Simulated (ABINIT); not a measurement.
Runs of ABINIT 10.8.3 (patched build) on SrC2. The structure is tetragonal, space group I4/mmm (No. 139). The conventional cell has a = 4.114 Å, b = 4.114 Å, c = 6.766 Å, α = 90.00°, β = 90.00°, γ = 90.00°. Around Sr (site symmetry 4/mmm) lie 10 C at 2.79 to 2.97 Å. C (site symmetry 4mm) has 1 C at 1.19 Å as nearest neighbours. 

```csv
task,cell,k mesh,cutoff (eV),smearing,bands of the masses,bands in the sums,broadening (eV),scissor shift (eV),tensor components,mesh quality,gap on the mesh (eV),pressure (GPa),largest force (eV/Å)
effective masses,as given,6 × 6 × 6,1007,fixed,"[[9, 9], [10, 10]]",-,-,-,-,not flagged,-,5.1,6.86
optical spectrum,as given,10 × 10 × 10,1007,fixed,-,17,0.05,0,"[11, 33]",not flagged,-,5.1,6.86
single point,as given,7 × 7 × 7,1007,fermi-dirac 0.05 eV,-,-,-,-,-,not flagged,1.87,5.1,6.86
relaxation of cell and atoms,relaxed,7 × 7 × 7,1116,fermi-dirac 0.05 eV,-,-,-,-,-,not flagged,(a),0.0,-
```

Alike in all rows: level PBEsol; potentials or basis PseudoDojo NC SR PBEsol v0.4.1 standard; no spin polarisation.

Question: Fill in the values left out.

Answer: (a) 1.48.

Caveats: forces of over 1 eV/Å show positions far from the minimum, so gaps and moduli don't describe the material at rest (some runs); an odd mesh through Γ misses points on the zone boundary, where band edges often lie (some runs); the masses are taken at a mesh point that needn't be the band's extremum (some runs); spectra need much finer meshes, so this one isn't converged (some runs).

A k mesh can miss the band edges, and the runs leave out spin-orbit coupling on Sr.

Not every run made on this cell is shown here.

Cost: 4 timed runs behind this (inputs of 3 atoms) took 34 s to 21 min of wall time each, on one thread of various AMD EPYC and Arm Neoverse processors. Of these: PBEsol single point, 39 s; PBEsol cell relaxation, 21 min. Launch command of the longest: `abinit run.abi > log 2>&1`. This isn't a like-for-like benchmark. The hosts were shared, so the times are rough.
